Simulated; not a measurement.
# CuO (Tenorite) (C2/c): further runs

Runs on CuO (Tenorite). Level: HSE06 form with a typed share of exact exchange. Tasks: single point.

Everything below comes from runs of the program. Logs are shortened: lines on timing, memory, paths and dates and some standing lists are left out, and cuts for length are marked.

## Step 1: Starting point

Symmetry: C2/c, No. 15, monoclinic system. Conventional cell: a = 4.684 Å, b = 3.423 Å, c = 5.129 Å, α = 90.00°, β = 99.54°, γ = 90.00°. Cu (site symmetry -1) has 4 O at 1.95 to 1.96 Å as nearest neighbours. Around O (site symmetry 2) lie 4 Cu at 1.95 to 1.96 Å.

## Step 2: Single point, HSE06 form with a typed share of exact exchange

File input.yaml:

```yaml
crystal:
  lattice:
    - [2.34185, -1.7113, 0.0]
    - [2.34185, 1.7113, 0.0]
    - [-0.8500274268, 0.0, 5.0578693947]
  atoms:
    - { symbol: Cu, position: [0.5, 0.0, 0.5] }
    - { symbol: Cu, position: [0.0, 0.5, 0.0] }
    - { symbol: O, position: [0.4184, 0.5816, 0.75] }
    - { symbol: O, position: [0.5816, 0.4184, 0.25] }
hamiltonian:
  xc: { exchange: pbe, correlation: pbe, exx: { coeff: 0.4, omega: 0.2 } }
  pseudopotentials: { kind: paw }
kpoints:
  mp_grid: { grid: [5, 5, 3] }
scf:
  occupations: { method: fermi_dirac, width: 0.05 }
output:
  forces: true
  stress: true
  eigenvalues: true
  write_density: true
  write_potential: true
  elf: true
  volumetric_format: npy
```

Potentials or basis: built-in PAW.

Launch:

```sh
dft run input.yaml --threads 2 --pin off --max-ram 5632MiB --backend cpu --events-out ev --progress --plain --runs-dir out
```

What it wrote:

```text
Warning: output.stress: scf.convergence.dr2_threshold = 1e-7 eV (the SCF's general default) is looser than the 4e-10 eV advised for a printed stress (1e-10 eV for each atom of the cell: 4). What an SCF threshold leaves in a stress goes as its square root, and in the free energy as the threshold itself, and one threshold admits the most on a small cell: of the crystals measured, under no hybrid functional and no lock of the moments, on runs that ended without the residual-converged pass, on stresses that held no estimate of that error, the worst erred by over 100 MPa in a component at 1e-7 eV an atom and by under 5 at 1e-10. Set scf.convergence.dr2_threshold to 4e-10 eV or tighter. The threshold is an SCF's pass mark: one that does not reach it within its budget of iterations ends unconverged, or closes short of it on a stop that the run arms, and scf.convergence.dr2_threshold's page says what that costs each kind of run
Warning: output.stress: scf.exx.energy_threshold = 1e-6 eV is looser than the 4e-8 eV advised for a stress under a hybrid functional (1e-8 eV for each atom of the cell: 4). Every SCF of the exchange loop can meet its threshold on dr2 while the loop round them stops early: no threshold on dr2 bounds what that leaves in the stress. Set scf.exx.energy_threshold to 4e-8 eV or tighter. The threshold is the loop's pass mark: a loop that does not reach it within its budget of cycles ends unconverged, and scf.exx.energy_threshold's page has the law
Warning: RAYON_NUM_THREADS=2 ignored (pool sized by the plan → 2); use --threads N
Engine: dft, x86_64-unknown-linux-gnu
Pseudopotentials: kind: paw
Pseudopotential: Cu, paw, valence charge 19, recommended cutoff 420 eV (normal), Cu.paw
Pseudopotential: O, paw, valence charge 6, recommended cutoff 420 eV (normal), O.paw
Functional definition: unnamed
  parameter a_1 = 0.4
  parameter omega_1 = 0.2/angstrom
  exchange = pbe_x + (-a_1)*pbe_x_sr(omega_1) + a_1*exact_x_sr(omega_1)
  correlation = pbe_c
Crystal: 4 atoms, lattice volume = 40.540 Å³
Basis set: ecut = 420 eV, 787 PW (Γ), exchange–correlation on 40×40×72 points (8 copies of the dense FFT grid, shifted against one another)
Bands: 30, of which v1, the nominal top of the filled ones, is band 25 counted from 1 (24 counted from 0)
Symmetry: 4 space group operations
Space group: C2/c (ITA 15), of the structure as read, at distance tolerance 3.4e-5 Å
k-points: 24 of 75
Non-local potential: Cu, projectors of the file, l = 0: 3, l = 1: 2, l = 2: 3, l = 3: 1
Non-local potential: O, projectors of the file, l = 0: 2, l = 1: 2, l = 2: 1
PAW form: soft (Blöchl's): semilocal exchange-correlation on the pseudo side does not see the compensation charge
PAW frozen core: Cu, regenerated for the run's functional, and the local potential with it (the file was generated under x = pbe(κ = 0.804, μ = 0.2195149727645171), c = pbe(β = 0.06672455060314922))
PAW frozen core: O, regenerated for the run's functional, and the local potential with it (the file was generated under x = pbe(κ = 0.804, μ = 0.2195149727645171), c = pbe(β = 0.06672455060314922))
PAW one-centre angular grid: Cu, 590 points (default); XC on 64 Gauss nodes
PAW one-centre angular grid: O, 110 points (default); XC on 96 Gauss nodes
Initial density: superposition of atomic densities (neutral atoms: chi_scale 0, normalization atom), corrected by the library's trained network
Initial wavefunctions: pseudopotential atomic-orbital guess
Functional: x = pbe(κ = 0.804, μ = 0.2195149727645171), c = pbe(β = 0.06672455060314922), warm-up for x = pbe(κ = 0.804, μ = 0.2195149727645171) + 0.4 (exact − pbe) at short range (hse, ω = 0.2 Å⁻¹), c = pbe(β = 0.06672455060314922)
SCF iter   1: F=—  HF=-14382.366288 eV  |F-HF|=—  |Δ(HF+E_count)|=         —  Δρ=4.44e-3  dr2=2.13e-3  ethr=1.77e-3  ⟨swp⟩=7.9  Hψ=3075  notcnv=0
preconditioner: auto → Kerker (q_TF=auto, 2.825 Å⁻¹)  [metal: Δε(μ)=0.073 eV  Ē_g=11.278 eV  σ=0.050 eV  W_gap=0.35  n_scr=20 (ndim 8)  ℏωp=34.0 eV  f_vac=0.000  D(μ)=3.06/eV (n_scr^D=34)]
SCF iter   2: F=—  HF=-14382.365613 eV  |F-HF|=—  |Δ(HF+E_count)|=   6.74e-4  Δρ=1.99e-3  dr2=4.71e-4  ethr=4.27e-6  ⟨swp⟩=4.0  Hψ=1861  notcnv=0  defer=5
SCF iter   3: F=—  HF=-14382.365591 eV  |F-HF|=—  |Δ(HF+E_count)|=   2.26e-5  Δρ=5.97e-4  dr2=7.85e-5  ethr=9.42e-7  ⟨swp⟩=3.0  Hψ=1408  notcnv=0
SCF iter   4: F=—  HF=-14382.365589 eV  |F-HF|=—  |Δ(HF+E_count)|=   1.71e-6  Δρ=2.16e-4  dr2=1.25e-5  ethr=1.57e-7  ⟨swp⟩=3.0  Hψ=1750  notcnv=0
iter 5 solved again at ethr=2.21e-9 eV; its pass at ethr=2.50e-8 eV (dr2=1.10e-6 eV) is discarded
SCF iter   5: F=—  HF=-14382.365593 eV  |F-HF|=—  |Δ(HF+E_count)|=   4.17e-6  Δρ=6.01e-5  dr2=1.09e-6  ethr=2.21e-9  ⟨swp⟩=3.0  Hψ=2808  notcnv=0
SCF iter   6: F=—  HF=-14382.365594 eV  |F-HF|=—  |Δ(HF+E_count)|=   6.16e-7  Δρ=1.20e-5  dr2=4.38e-8  ethr=2.17e-9  ⟨swp⟩=3.0  Hψ=1489  notcnv=0
SCF iter   7: F=—  HF=-14382.365594 eV  |F-HF|=—  |Δ(HF+E_count)|=   3.34e-8  Δρ=3.66e-6  dr2=4.64e-9  ethr=8.75e-11  ⟨swp⟩=3.7  Hψ=1859  notcnv=0
SCF iter   8: F=-14382.365594 eV  HF=-14382.365594 eV  |F-HF|=2.36e-11  |Δ(HF+E_count)|=   2.02e-9  Δρ=9.55e-7  dr2=2.98e-10  ethr=9.28e-12  ⟨swp⟩=3.0  Hψ=1605  notcnv=0
SCF 1 converged in 8 iterations: F = -14382.365594 eV  dr2 = 2.98e-10
Initial density: handed on by an earlier stage of this run
Initial wavefunctions: those handed on with the density
[... 19 lines left out ...]
preconditioner: auto → Kerker (q_TF=auto, 2.825 Å⁻¹)  [metal: Δε(μ)=0.043 eV  Ē_g=15.162 eV  σ=0.050 eV  W_gap=0.21  n_scr=20 (ndim 8)  ℏωp=34.0 eV  f_vac=0.011  D(μ)=1.47/eV (n_scr^D=12)]
SCF iter   2: F=—  HF=-14377.493368 eV  |F-HF|=—  |Δ(HF+E_count)|=   6.60e-5  Δρ=2.20e-4  dr2=1.59e-5  ethr=1.00e-7  ⟨swp⟩=4.0  Hψ=2240  notcnv=0
SCF iter   3: F=—  HF=-14377.493382 eV  |F-HF|=—  |Δ(HF+E_count)|=   1.45e-5  Δρ=1.76e-4  dr2=7.88e-6  ethr=1.66e-8  ⟨swp⟩=3.1  Hψ=1451  notcnv=0
SCF iter   4: F=—  HF=-14377.493387 eV  |F-HF|=—  |Δ(HF+E_count)|=   4.80e-6  Δρ=7.72e-5  dr2=1.65e-6  ethr=9.11e-9  ⟨swp⟩=3.2  Hψ=1776  notcnv=0
SCF iter   5: F=—  HF=-14377.493388 eV  |F-HF|=—  |Δ(HF+E_count)|=   7.14e-7  Δρ=5.17e-5  dr2=6.95e-7  ethr=2.46e-9  ⟨swp⟩=4.0  Hψ=2119  notcnv=0
SCF iter   6: F=—  HF=-14377.493387 eV  |F-HF|=—  |Δ(HF+E_count)|=   1.76e-7  Δρ=1.36e-5  dr2=5.24e-8  ethr=1.31e-9  ⟨swp⟩=3.0  Hψ=1624  notcnv=0
SCF iter   7: F=—  HF=-14377.493387 eV  |F-HF|=—  |Δ(HF+E_count)|=   7.79e-9  Δρ=7.56e-6  dr2=2.18e-8  ethr=6.52e-11  ⟨swp⟩=3.9  Hψ=1679  notcnv=0
SCF iter   8: F=—  HF=-14377.493388 eV  |F-HF|=—  |Δ(HF+E_count)|=   2.53e-8  Δρ=6.43e-6  dr2=1.15e-8  ethr=2.38e-11  ⟨swp⟩=4.0  Hψ=2151  notcnv=0
SCF iter   9: F=—  HF=-14377.493388 eV  |F-HF|=—  |Δ(HF+E_count)|=   6.61e-9  Δρ=2.23e-6  dr2=2.02e-9  ethr=1.60e-11  ⟨swp⟩=4.0  Hψ=1991  notcnv=0
SCF iter  10: F=—  HF=-14377.493388 eV  |F-HF|=—  |Δ(HF+E_count)|=   4.71e-9  Δρ=1.63e-6  dr2=8.02e-10  ethr=1.99e-12 (applied; sched 1.60e-12)  ⟨swp⟩=4.0  Hψ=1871  notcnv=0
SCF iter  11: F=-14377.493388 eV  HF=-14377.493388 eV  |F-HF|=1.38e-10  |Δ(HF+E_count)|=  6.02e-10  Δρ=5.44e-7  dr2=9.87e-11  ethr=1.85e-12 (applied; sched 1.26e-12)  ⟨swp⟩=3.3  Hψ=1697  notcnv=0  defer=1
SCF 3 converged in 11 iterations: F = -14377.493388 eV  dr2 = 9.87e-11
  Residual-converged pass: ⟨swp⟩=3.0  Hψ=1852  notcnv=0  max |occ|·‖R‖ = 2.0e-7 eV (tolerance 2.7e-7 eV)  dr2=9.87e-11  dr2_onsite=7.91e-11  max |Δocc| = 6.8e-13
hybrid outer 2: dexx = +1.768e-4 eV, tail = 5.49e-6 eV, Δε = 4.77e-2 eV (about 9.01e-3 eV left of the loop's levels), ΔF = 6.25e-3 eV/Å (tail 4.56e-3)
Exchange kernel: α = 0.4000, screened, ω = 0.2000 Å⁻¹, Wigner–Seitz truncation, v(0) = 1100.1359 eV·Å³, q-mesh 5×5×3, nearest image of the exchange supercell L = 14.50 Å, pair-density grid 20×20×30, without the augmentation charges, whose exchange is taken in its separable form by FFT convolution over the k-point mesh (sized by the pseudopotential files, 20×20×36 at the most), smooth part of the exact exchange by density-matrix convolution
Frozen-core exchange: fock
SCF iter   1: F=—  HF=-14377.493392 eV  |F-HF|=—  |Δ(HF+E_count)|=         —  Δρ=2.53e-5  dr2=2.05e-7  ethr=2.82e-8  ⟨swp⟩=4.9  Hψ=1582  notcnv=0
preconditioner: auto → Kerker (q_TF=auto, 2.825 Å⁻¹)  [metal: Δε(μ)=0.036 eV  Ē_g=15.164 eV  σ=0.050 eV  W_gap=0.18  n_scr=20 (ndim 8)  ℏωp=34.0 eV  f_vac=0.010  D(μ)=1.46/eV (n_scr^D=12)]
SCF iter   2: F=—  HF=-14377.493393 eV  |F-HF|=—  |Δ(HF+E_count)|=   2.83e-7  Δρ=2.34e-5  dr2=1.31e-7  ethr=1.80e-10  ⟨swp⟩=4.0  Hψ=2226  notcnv=0
SCF iter   3: F=—  HF=-14377.493393 eV  |F-HF|=—  |Δ(HF+E_count)|=   6.16e-8  Δρ=1.36e-5  dr2=4.20e-8  ethr=1.43e-10  ⟨swp⟩=3.2  Hψ=1416  notcnv=0
SCF iter   4: F=—  HF=-14377.493393 eV  |F-HF|=—  |Δ(HF+E_count)|=   3.18e-8  Δρ=5.63e-6  dr2=9.47e-9  ethr=4.46e-11  ⟨swp⟩=3.8  Hψ=1829  notcnv=0
SCF iter   5: F=—  HF=-14377.493393 eV  |F-HF|=—  |Δ(HF+E_count)|=   2.20e-9  Δρ=2.74e-6  dr2=2.51e-9  ethr=1.47e-11  ⟨swp⟩=3.2  Hψ=1780  notcnv=0
SCF iter   6: F=—  HF=-14377.493393 eV  |F-HF|=—  |Δ(HF+E_count)|=   1.39e-9  Δρ=1.83e-6  dr2=1.45e-9  ethr=2.89e-12  ⟨swp⟩=2.5  Hψ=1350  notcnv=0
SCF iter   7: F=—  HF=-14377.493393 eV  |F-HF|=—  |Δ(HF+E_count)|=   2.12e-9  Δρ=7.48e-7  dr2=2.35e-10  ethr=1.92e-12 (applied; sched 1.59e-12)  ⟨swp⟩=3.8  Hψ=1747  notcnv=0
SCF iter   8: F=-14377.493393 eV  HF=-14377.493393 eV  |F-HF|=4.27e-10  |Δ(HF+E_count)|=  7.13e-10  Δρ=1.17e-6  dr2=3.12e-10  ethr=1.87e-12 (applied; sched 1.00e-12)  ⟨swp⟩=3.3  Hψ=1772  notcnv=0
SCF 4 converged in 8 iterations: F = -14377.493393 eV  dr2 = 3.12e-10
  Residual-converged pass: ⟨swp⟩=3.0  Hψ=1529  notcnv=0  max |occ|·‖R‖ = 2.7e-7 eV (tolerance 2.7e-7 eV)  dr2=3.10e-10  dr2_onsite=1.85e-10  max |Δocc| = 4.0e-13
hybrid outer 3: dexx = +1.248e-6 eV, tail = 2.06e-8 eV, Δε = 3.15e-3 eV (about 5.95e-4 eV left of the loop's levels), ΔF = 7.42e-4 eV/Å (tail 4.02e-4)
hybrid SCF converged: 3 outer / 26 inner (+8 warm-up), last move |dexx| = 1.25e-6 eV, tail = 2.06e-8 eV
Stability not checked: this state was not tested for a lower state beside it, because the functional holds exact exchange (a hybrid, or Hartree-Fock), whose exchange loop this test does not read (fock_operator; see scf.lower_state_search)
Free energy (F): -14377.493393 eV
Frozen-core exchange: fock
Harris-Foulkes:  -14377.493393 eV  (|F-HF|=4.27e-10)
Internal energy: -14377.481804 eV  (E = F + TS)
E sigma→0 (E₀):  -14377.487599 eV
Entropy (-TS):   -0.011588 eV (-2.897 meV/atom)
Fermi energy:    11.530454 eV
--- Per-component energies (eV) ---
  E_band       = -1094.162703
  E_kinetic    = 946.070020
  E_local      = -9711.095871  (includes V_loc(G=0)·N_el)
  E_nonlocal   = 897.991981
  E_hartree    = 4231.375526
  E_xc         = -219.935104
  E_vxc        = -277.831810  (∫ρ·V_xc dr)
  E_exx        = -410.503111  (= α·E_x^exact, valence–valence)
  E_paw        = -3346.268225  (= ΣΔE_a)
  E_vpaw       = -591.045474  (= ΣTr[D̂ρ^β])
  E_aug_tail   = 0.005490  (compensation charges beyond the density's cutoff)
  E_ewald      = -6764.327933
  E_core_change = -0.794577  (= ΣΔE_core)
  E_smearing   = -0.011588  (= −TS)
  E_closure    = -0.000000  (closes the sum)
  Σ components = -14377.493393   (vs F -14377.493393, Δ=0.00e0)
--- Forces (eV/Å), atoms counted from 1 ---
  atom   1  Cu    -0.00000000     0.00000000     0.00000000
  atom   2  Cu     0.00000000     0.00000000    -0.00000000
  atom   3  O      0.00000000    -0.27229726     0.00000000
  atom   4  O      0.00000000     0.27229726     0.00000000
  max |Σ_I F_I| component: 6.31e-30 eV/Å
--- Stress (GPa, compression-positive) ---
       -2.823284      -0.000000      -0.588025
       -0.000000      -1.990778      -0.000000
       -0.588028      -0.000000      -4.692485
  P = ⅓ Tr σ = -3.1688 GPa (-31.688 kbar)
--- Band table (eV; the first three rows and the last of 24) ---
  k-point 0: bands = ["-110.8471", "-110.8462", "-65.8376", "-65.8346", "-65.8321", "-65.8222", "-65.3981", "-65.3976", "-12.2449", "-10.8138", "1.3467", "4.1431", "4.3445", "5.4624", "5.8863", "5.9831", "6.0641", "6.4385", "6.5500", "6.8384", "7.0681", "7.2779", "7.3212", "7.8579", "11.4426", "13.0006", "14.5853", "19.1237", "22.0470", "27.0556"]
  k-point 1: bands = ["-110.8469", "-110.8464", "-65.8357", "-65.8347", "-65.8308", "-65.8254", "-65.3980", "-65.3977", "-11.9325", "-11.2246", "2.4133", "4.3928", "4.4547", "4.7931", "5.4180", "5.5838", "6.1366", "6.1458", "6.3244", "6.4102", "7.0657", "7.0904", "7.8709", "8.1500", "11.6817", "12.4844", "15.9325", "17.9668", "23.8014", "26.6574"]
  k-point 2: bands = ["-110.8467", "-110.8459", "-65.8402", "-65.8357", "-65.8324", "-65.8229", "-65.4023", "-65.3977", "-11.9754", "-10.7332", "1.7784", "4.0229", "4.3161", "4.5948", "5.5359", "5.7099", "6.0460", "6.3701", "6.4092", "6.6685", "6.9328", "7.3242", "7.7063", "7.9356", "11.1965", "12.6235", "16.1108", "20.8068", "20.8556", "24.5154"]
  k-point 23: bands = ["-110.8450", "-110.8449", "-65.8510", "-65.8474", "-65.8264", "-65.8244", "-65.4087", "-65.4074", "-10.8450", "-10.6203", "2.8521", "3.4345", "3.6224", "4.0991", "4.4597", "4.8874", "6.1253", "6.3325", "6.3721", "6.5979", "7.1946", "7.3318", "7.8364", "7.9994", "10.3253", "12.1145", "18.1961", "19.5438", "22.1846", "23.4838"]
```

It took 46 s on 2 threads of Intel Xeon at 2.70GHz, shared host; peak memory 0.98 GiB.

What came out:

- Free energy: -14377.4934 eV
- Pressure: -3.2 GPa
- Largest force: 0.272 eV/Å
- Band gap on the k mesh: none (metal or under the smearing width)

Forces in eV/Å, atoms in the order of the input:
```
Cu   0.000  0.000  0.000
Cu   0.000  0.000  0.000
O    0.000 -0.272  0.000
O    0.000  0.272  0.000
```

Stress tensor (GPa, compression positive):
```
-2.82  0.00 -0.59
 0.00 -1.99  0.00
-0.59  0.00 -4.69
```

Caveat: the k mesh is coarse (spacing up to 0.46 Å⁻¹), so the values aren't converged, least of all with exact exchange; the pressure holds a Pulay correction of +0.7 GPa for the finite cutoff; the run has no spin polarisation; the PAW data sets come from PBE, with cores solved anew for the run's functional, which leaves a small shift of forces and pressure; the thresholds are loose for stress.

## Step 3: Single point, HSE06 form with a typed share of exact exchange

input.yaml, as its differences from that of step 2:

```diff
@@ -11,3 +11,3 @@
 hamiltonian:
-  xc: { exchange: pbe, correlation: pbe, exx: { coeff: 0.4, omega: 0.2 } }
+  xc: { exchange: pbe, correlation: pbe, exx: { coeff: 0.5, omega: 0.2 } }
   pseudopotentials: { kind: paw }
@@ -21,5 +21 @@
   eigenvalues: true
-  write_density: true
-  write_potential: true
-  elf: true
-  volumetric_format: npy
```

Potentials or basis: built-in PAW.

Launch:

```sh
dft run input.yaml --threads 2 --pin off --max-ram 5632MiB --backend cpu --events-out ev --progress --plain --runs-dir out
```

It took 57 s on 2 threads of Intel Xeon at 2.70GHz, shared host; peak memory 0.99 GiB.

Results (log left out):

```
Free energy            : -14376.4610 eV
Pressure               : -5.2 GPa
Largest force          : 0.252 eV/Å
Band gap on the k mesh : none (metal or under the smearing width)
```

Forces in eV/Å, atoms in the order of the input:
```
Cu   0.000  0.000  0.000
Cu   0.000  0.000  0.000
O    0.000 -0.252  0.000
O    0.000  0.252  0.000
```

Stress tensor (GPa, compression positive):
```
-4.43  0.00 -0.20
 0.00 -4.04  0.00
-0.20  0.00 -7.12
```

Levels at points of the mesh, in eV from the Fermi level:
```
           k point  band 21  band 22  band 23  band 24  band 25  band 26  band 27  band 28  band 29  band 30
(0.00, 0.00, 0.00)    -4.91    -4.85    -4.55    -3.96    -0.24     1.69     3.40     7.97    11.07    16.03
```

Caveat: the k mesh is coarse (spacing up to 0.46 Å⁻¹), so the values aren't converged, least of all with exact exchange; the pressure holds a Pulay correction of +0.8 GPa for the finite cutoff; the run has no spin polarisation; the PAW data sets come from PBE, with cores solved anew for the run's functional, which leaves a small shift of forces and pressure; the thresholds are loose for stress.
